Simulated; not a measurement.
# BaIn4 under changes of volume

One of the cells (30.528 Å³/atom); the others are scaled copies at fixed shape and fractional positions:

```xyz
5
Lattice="-2.5148 2.5148 6.0338 2.5148 -2.5148 6.0338 2.5148 2.5148 -6.0338" Properties=species:S:1:pos:R:3 pbc="T T T"
Ba    0.0000    0.0000    0.0000
In    2.5148    0.0000    3.0169
In    0.0000    0.0000    4.6123
In    0.0000    0.0000    7.4553
In    0.0000    2.5148    3.0169
```

The cell comes from a database or a generator and needn't be the stable form of this composition.

| Property | Result |
| --- | --- |
| Program | unnamed code |
| Functional | PBE |
| Potentials or basis | built-in PAW |
| Cutoff | 420 eV (not typed: the program's choice for these potentials) |
| k mesh | 8 × 8 × 8 |
| Occupations | fermi-dirac, width 0.05 eV |
| Spin | no spin polarisation |

```tsv
volume (Å³/atom)	energy over the lowest point (meV/atom)	pressure (GPa)	largest force (eV/Å)
28.697	27.54	3.7	0.173
29.307	15.59	2.7	0.141
29.918	7.30	1.8	0.112
30.528	?	?	?
31.139	0.00	0.2	0.062
31.750	0.36	-0.4	0.040
32.360	3.01	-1.0	0.021
```

Question: What does the run at 30.528 Å³/atom give?

Answer: Energy over the lowest point 2.22 meV/atom; pressure 1.0 GPa; largest force 0.085 eV/Å.

Worked out: A Birch-Murnaghan fit of order 3 (a polynomial in V^(-2/3)) to the other rows has its minimum at 31.35 Å³/atom with B0 = V·E''(V) = 33 GPa and B' = 4.9 at fixed shape and positions, which overstates the stiffness. It gives 2.21 meV/atom at 30.528 Å³/atom, against the run's 2.22, and -dE/dV = 0.9 GPa, against 1.0.

Energies are extrapolated to zero smearing.

Timing: 7 timed runs behind this (PBE single point; inputs of 5 atoms) took 7.2 to 11 s of wall time each (median 8.2 s), on 2 threads of Arm Neoverse V2. Launch command: `dft run input.yaml --threads 2 --pin off --max-ram 5120MiB --backend cpu --events-out ev --progress --plain --runs-dir out`. The hosts were shared with other jobs. The program was a development build.
